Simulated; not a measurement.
The system is TaF3.

```xyz
4
Lattice="3.9012 0.0000 0.0000 0.0000 3.9012 0.0000 0.0000 0.0000 3.9012" Properties=species:S:1:pos:R:3 pbc="T T T"
Ta    0.0000    0.0000    0.0000
F     0.0000    0.0000    1.9506
F     0.0000    1.9506    0.0000
F     1.9506    0.0000    0.0000
```

| Property | Result |
| --- | --- |
| Program | unnamed code |
| Task | relaxation of cell and atoms |
| Functional | RPBE |
| Dispersion | D3(BJ) |
| Potentials or basis | built-in PAW |
| Cutoff | 420 eV (not typed: the program's choice for these potentials) |
| k mesh | 7 × 7 × 7 |
| Occupations | fermi-dirac, width 0.05 eV |
| Spin | no spin polarisation |

At the start: volume 14.84 Å³/atom.

How do energy, volume and symmetry change on relaxing?

It ends after 8 steps and the volume is 17.28 Å³/atom (+16.4 %); space group Pm-3m (No. 221, to 0.05 Å).

Step by step:
| step | energy change (eV) | largest force (eV/Å) | volume (Å³) |
| --- | --- | --- | --- |
| 1 | 0.0000 | 0.0000 | 59.37 |
| 2 | -0.5257 | 0.0000 | 66.83 |
| 3 | -0.5318 | 0.0000 | 67.86 |
| 4 | -0.5315 | 0.0000 | 68.03 |
| 5 | -0.5981 | 0.0000 | 68.03 |
| 6 | -0.6011 | 0.0000 | 68.94 |
| 7 | -0.6007 | 0.0000 | 69.11 |
| 8 | -0.6040 | 0.0000 | 69.11 |

Final structure:
```yaml
crystal:
  lattice:
    - [4.10379, 0.00000, 0.00000]
    - [0.00000, 4.10379, 0.00000]
    - [0.00000, 0.00000, 4.10379]
  atoms:
    - { symbol: Ta, position: [0.00000, 0.00000, 0.00000] }
    - { symbol: F, position: [0.00000, 0.00000, 0.50000] }
    - { symbol: F, position: [0.00000, 0.50000, 0.00000] }
    - { symbol: F, position: [0.50000, 0.00000, 0.00000] }
```

Caveat: the volume moved by over 15 %; the plane-wave basis is chosen anew once the cell has moved, so the energies of steps on either side of that aren't comparable; the pressure holds a Pulay correction of +0.5 GPa for the finite cutoff; the volume moved by +16 % from the deposited cell, more than functionals usually miss; pairwise dispersion overbinds metals, which lowers pressure and volume; the PAW data sets come from PBE, with cores solved anew for the run's functional, which leaves a small shift of forces and pressure.

A run of the RPBE+D3(BJ) cell relaxation behind this (4 atoms in its input) took 11 s on one thread of Intel Xeon at 2.3 GHz, with a peak memory of 0.37 GiB. Command: `dft run input.yaml --threads 1 --pin off --max-ram 3584MiB --backend cpu --events-out ev --progress --plain --runs-dir out`. The host was shared with other jobs. The program was a development build.
